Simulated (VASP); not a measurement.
# EuS: how does this run end? (DFT+U run)

EuS, Fm-3m (no. 225), 4 atoms in the cell. r2SCAN, DFT+U; PAW potentials Eu, S (PBE set).

INCAR:
```
SYSTEM = EuS
ALGO = Normal
AMIX = 0.2
AMIX_MAG = 0.8
BMIX = 1E-4
BMIX_MAG = 1E-4
EDIFF = 1E-6
ENCUT = 400
ISIF = 2
ISMEAR = 0
ISPIN = 2
LASPH = .TRUE.
LCHARG = .FALSE.
LDAU = .TRUE.
LDAUJ = 0 0
LDAUL = 2 2 2 2 2
LDAUPRINT = 1
LDAUTYPE = 2
LDAUU = 4
LMAXMIX = 6
LMIXTAU = .TRUE.
LORBIT = 11
LREAL = .FALSE.
LWAVE = .FALSE.
MAGMOM = 8 -8 0 0
METAGGA = R2SCAN
NELM = 60
PREC = Accurate
SIGMA = 0.05
```

KPOINTS:
```
Automatic mesh
0
Gamma
  6 7 4
  0 0 0
```

POSCAR:
```
EuS
1.0
    0.0000000000      2.9785000000      2.9785000000
    2.9785000000      0.0000000000      2.9785000000
    5.9570000000      2.9785000000     -2.9785000000
Eu S
2 2
Direct
    0.0000000000      0.0000000000      0.0000000000
    0.5000000000      0.0000000000      0.5000000000
    0.7500000000      0.5000000000      0.2500000000
    0.2500000000      0.5000000000      0.7500000000
```

Commands:
```
cat potpaw_PBE.64/Eu/POTCAR potpaw_PBE.64/S/POTCAR > POTCAR
mpirun -np 4 vasp_std > vasp.out
```

## Answer

VASP stops with «Error reading item LDAUU from file INCAR. Error code was IERR= 5».

Cause: wrong count of Hubbard values. LDAUL, LDAUU and LDAUJ need one value for each element in POSCAR.

Changes that mend it:
```
- LDAUL = 2 2 2 2 2
- LDAUU = 4
+ LDAUL = 3 -1
+ LDAUU = 4 0
```

The faulty run was also given a lower NELM, to keep it short.
